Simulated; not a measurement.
**Relaxing PW$_{14}$S$_{27}$**

The calculation used DFT PBE+D3(BJ), scalar-relativistic, plane waves, PAW. Run with 420 eV cutoff, 2×2×2 k-mesh, Gaussian smearing of 0.01 eV, no spin polarisation.

What was changed: P on a S site (Wyckoff letter d), charge -1, atoms relaxed at the host's cell.

Spin–orbit coupling is left out, which can shift energies with elements as heavy as these.

In a supercell of 42 atoms the defect feels its periodic images.

Spin polarisation was left out.

Command:

```bash
dft run input.yaml --threads 4 --pin off --max-ram 10240MiB --backend cpu --events-out ev --progress --plain --runs-dir out
```

Input:

```yaml
crystal:
  lattice:
    - [-1.5770698836, -8.1946954965, 0.0]
    - [7.885349418, 2.7315651655, 0.0]
    - [0.0, 0.0, 12.1450302921]
  atoms:
    - { symbol: W, position: [0.4761904762, 0.0952380952, 0.7505383869] }
    - { symbol: W, position: [0.6190857597, 0.5236091396, 0.750874975] }
    - { symbol: W, position: [0.1905876434, 0.2379669394, 0.7508746774] }
    - { symbol: W, position: [0.7616662371, 0.9523428118, 0.750874975] }
    - { symbol: W, position: [0.333461632, 0.6669064183, 0.7508746774] }
    - { symbol: W, position: [0.9045221532, 0.3808409281, 0.7508746774] }
    - { symbol: W, position: [0.0478194318, 0.8097623343, 0.750874975] }
    - { symbol: W, position: [0.6662992088, 0.3330416239, 0.2489655759] }
    - { symbol: W, position: [0.8095238095, 0.7619047619, 0.2497945893] }
    - { symbol: W, position: [0.3806676277, 0.476302955, 0.2493995078] }
    - { symbol: W, position: [0.9527781844, 0.1907609437, 0.2493995078] }
    - { symbol: W, position: [0.5238852723, 0.9051293626, 0.2489655759] }
    - { symbol: W, position: [0.0951256164, 0.618650387, 0.2493995078] }
    - { symbol: W, position: [0.2383869475, 0.0475432992, 0.2489655759] }
    - { symbol: P, position: [0.4761904762, 0.0952380952, 0.1162773782] }
    - { symbol: S, position: [0.6189454562, 0.5238824434, 0.1201144497] }
    - { symbol: S, position: [0.1908250087, 0.238023683, 0.1198983157] }
    - { symbol: S, position: [0.7620798443, 0.9524831153, 0.1201144497] }
    - { symbol: S, position: [0.3334048885, 0.66708704, 0.1198983157] }
    - { symbol: S, position: [0.9043415314, 0.3806035627, 0.1198983157] }
    - { symbol: S, position: [0.0475461281, 0.8093487271, 0.1201144497] }
    - { symbol: S, position: [0.6667408065, 0.3334085361, 0.62106231] }
    - { symbol: S, position: [0.8095238095, 0.7619047619, 0.6213336233] }
    - { symbol: S, position: [0.3809696679, 0.4762194987, 0.6213384121] }
    - { symbol: S, position: [0.9523926879, 0.1904589036, 0.6213384121] }
    - { symbol: S, position: [0.5238105867, 0.9046877649, 0.62106231] }
    - { symbol: S, position: [0.0952090728, 0.6190358835, 0.6213384121] }
    - { symbol: S, position: [0.2380200353, 0.0476179847, 0.62106231] }
    - { symbol: S, position: [0.4761904762, 0.0952380952, 0.3784422659] }
    - { symbol: S, position: [0.6181855491, 0.5239936027, 0.3788017318] }
    - { symbol: S, position: [0.190729704, 0.2388784994, 0.3787555426] }
    - { symbol: S, position: [0.7629509107, 0.9532430223, 0.3788017318] }
    - { symbol: S, position: [0.3325500721, 0.6661369189, 0.3787555426] }
    - { symbol: S, position: [0.9052916525, 0.3806988674, 0.3787555426] }
    - { symbol: S, position: [0.0474349688, 0.8084776607, 0.3788017318] }
    - { symbol: S, position: [0.6659701332, 0.3324254888, 0.8806572748] }
    - { symbol: S, position: [0.8095238095, 0.7619047619, 0.880358662] }
    - { symbol: S, position: [0.3810244603, 0.4762396328, 0.8803422586] }
    - { symbol: S, position: [0.9523580297, 0.1904041112, 0.8803422586] }
    - { symbol: S, position: [0.5235982128, 0.9054584382, 0.8806572748] }
    - { symbol: S, position: [0.0951889386, 0.6190705417, 0.8803422586] }
    - { symbol: S, position: [0.2390030826, 0.0478303586, 0.8806572748] }
  host:
    lattice:
      - [3.1541397672, 0.0, 0.0]
      - [-1.5770698836, 2.7315651655, 0.0]
      - [0.0, 0.0, 12.1450302921]
    atoms:
      - { symbol: W, position: [0.3333333333, 0.6666666667, 0.7501964938] }
      - { symbol: W, position: [0.6666666667, 0.3333333333, 0.2498035062] }
      - { symbol: S, position: [0.3333333333, 0.6666666667, 0.1201425056] }
      - { symbol: S, position: [0.6666666667, 0.3333333333, 0.6205429627] }
      - { symbol: S, position: [0.3333333333, 0.6666666667, 0.3794570373] }
      - { symbol: S, position: [0.6666666667, 0.3333333333, 0.8798574944] }
total_charge: -1
basis:
  ecutwfc: 420
  xc_grid: 2
kpoints:
  mp_grid: { grid: [2, 2, 2], shift: [0.0, 0.0, 0.0] }
hamiltonian:
  xc: pbe
  dispersion: d3bj
scf:
  occupations: { method: gaussian, width: 0.01 }
output:
  forces: true
  stress: false
  eigenvalues: true
  charged_corrections:
    defect_position: [0.47619048, 0.0952381, 0.12014251]
    epsilon: [[14.1706, 0.0, 0.0], [0.0, 14.1706, 0.0], [0.0, 0.0, 6.6521]]
  write_density: true
  write_potential: true
  elf: true
  volumetric_format: npy
relax:
  adjacent_minimum: "off"
  f_tol: 0.025
  max_steps: 45
```

F is the free energy.

Steps:

```json
{"step": "1", "F − F(1) (eV)": "0.0000", "largest force component (eV/Å)": "0.411"}
{"step": "2", "F − F(1) (eV)": "0.0160", "largest force component (eV/Å)": "0.199"}
{"step": "3", "F − F(1) (eV)": "-0.0093", "largest force component (eV/Å)": "0.057"}
{"step": "4", "F − F(1) (eV)": "-0.0102", "largest force component (eV/Å)": "0.007"}
```

Relaxed structure:

```yaml
crystal:
  lattice:
    - [-1.57707, -8.19470, 0.00000]
    - [7.88535, 2.73157, 0.00000]
    - [0.00000, 0.00000, 12.14503]
  atoms:
    - { symbol: W, position: [0.47619, 0.09524, 0.75055] }
    - { symbol: W, position: [0.61911, 0.52369, 0.75037] }
    - { symbol: W, position: [0.19056, 0.23798, 0.75036] }
    - { symbol: W, position: [0.76173, 0.95232, 0.75037] }
    - { symbol: W, position: [0.33345, 0.66687, 0.75036] }
    - { symbol: W, position: [0.90456, 0.38087, 0.75036] }
    - { symbol: W, position: [0.04774, 0.80970, 0.75037] }
    - { symbol: W, position: [0.66573, 0.33208, 0.24971] }
    - { symbol: W, position: [0.80952, 0.76190, 0.25022] }
    - { symbol: W, position: [0.38085, 0.47649, 0.24981] }
    - { symbol: W, position: [0.95279, 0.19058, 0.24981] }
    - { symbol: W, position: [0.52349, 0.90570, 0.24971] }
    - { symbol: W, position: [0.09494, 0.61864, 0.24981] }
    - { symbol: W, position: [0.23935, 0.04794, 0.24971] }
    - { symbol: P, position: [0.47619, 0.09524, 0.11456] }
    - { symbol: S, position: [0.61904, 0.52313, 0.12041] }
    - { symbol: S, position: [0.19131, 0.23781, 0.12017] }
    - { symbol: S, position: [0.76123, 0.95239, 0.12041] }
    - { symbol: S, position: [0.33362, 0.66779, 0.12017] }
    - { symbol: S, position: [0.90364, 0.38011, 0.12017] }
    - { symbol: S, position: [0.04830, 0.81020, 0.12041] }
    - { symbol: S, position: [0.66656, 0.33319, 0.62057] }
    - { symbol: S, position: [0.80952, 0.76190, 0.62059] }
    - { symbol: S, position: [0.38098, 0.47622, 0.62064] }
    - { symbol: S, position: [0.95238, 0.19045, 0.62064] }
    - { symbol: S, position: [0.52377, 0.90486, 0.62057] }
    - { symbol: S, position: [0.09521, 0.61905, 0.62064] }
    - { symbol: S, position: [0.23824, 0.04766, 0.62057] }
    - { symbol: S, position: [0.47619, 0.09524, 0.37961] }
    - { symbol: S, position: [0.61831, 0.52389, 0.37936] }
    - { symbol: S, position: [0.19092, 0.23900, 0.37935] }
    - { symbol: S, position: [0.76272, 0.95312, 0.37936] }
    - { symbol: S, position: [0.33243, 0.66620, 0.37935] }
    - { symbol: S, position: [0.90522, 0.38051, 0.37935] }
    - { symbol: S, position: [0.04754, 0.80870, 0.37936] }
    - { symbol: S, position: [0.66638, 0.33295, 0.88054] }
    - { symbol: S, position: [0.80952, 0.76190, 0.88016] }
    - { symbol: S, position: [0.38102, 0.47631, 0.88014] }
    - { symbol: S, position: [0.95243, 0.19040, 0.88014] }
    - { symbol: S, position: [0.52372, 0.90505, 0.88054] }
    - { symbol: S, position: [0.09511, 0.61899, 0.88014] }
    - { symbol: S, position: [0.23848, 0.04771, 0.88054] }
```

The run converged. It took 62 s on 4 threads of Arm Neoverse V2, on a shared host, peak memory 3.1 GiB.